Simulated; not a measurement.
# Ge on a Ga site in Ga₂O₃

All numbers below come from DFT PBE, scalar-relativistic, plane waves, PAW. Settings: 420 eV cutoff, 2×2×2 k-mesh, shifted by half a step, Gaussian smearing of 0.01 eV, collinear spin.

Host crystal, relaxed:

```cif
data_structure
_symmetry_space_group_name_H-M 'P 1'
_symmetry_Int_Tables_number 1
_cell_length_a 6.4151
_cell_length_b 6.4151
_cell_length_c 5.8776
_cell_angle_alpha 103.293
_cell_angle_beta 103.293
_cell_angle_gamma 27.810
_cell_volume 109.64
loop_
_atom_site_label
_atom_site_type_symbol
_atom_site_fract_x
_atom_site_fract_y
_atom_site_fract_z
_atom_site_occupancy
Ga1 Ga 0.34150 0.34150 0.68582 1
Ga2 Ga 0.65850 0.65850 0.31418 1
Ga3 Ga 0.91007 0.91007 0.20527 1
Ga4 Ga 0.08993 0.08993 0.79473 1
O1 O 0.50398 0.50398 0.74331 1
O2 O 0.49602 0.49602 0.25669 1
O3 O 0.82630 0.82630 0.43567 1
O4 O 0.17370 0.17370 0.56433 1
O5 O 0.16351 0.16351 0.10920 1
O6 O 0.83649 0.83649 0.89080 1
```

Supercell of 20 atoms, rows in host cell vectors: -2 2 0; 0 1 0; -1 1 -1. Atoms relax at the host's cell from a start displaced at random by 0.06 Å near the defect, so other minima may exist. The cell is small, so energies carry finite-size errors of tenths of an eV. The host's Kohn–Sham gap is 2.01 eV. Atoms are taken from and returned to the elements' standard states.

Starting moments were lost in some runs.

Defect: Ge on a Ga site at (0.341, 0.341, 0.686) of the host cell.

Problem. What is the formation energy of the neutral defect?

Solution. 2.17 eV.

Problem. Does the neutral defect carry a moment, and how do its surroundings relax?

Solution. It adds no moment. The nearest neighbours before are 3 O at 1.97 Å, 1 O at 2.04 Å, 2 O at 2.11 Å; after relaxation the atoms near the site are 2 O at 1.93 Å, 1 O at 1.95 Å, 1 O at 2.01 Å, 1 O at 2.06 Å, 1 O at 2.09 Å; the largest move is 0.05 Å.

Cost: 2 runs of about 3.9 core-minutes in all, on Arm Neoverse V1 (shared hosts).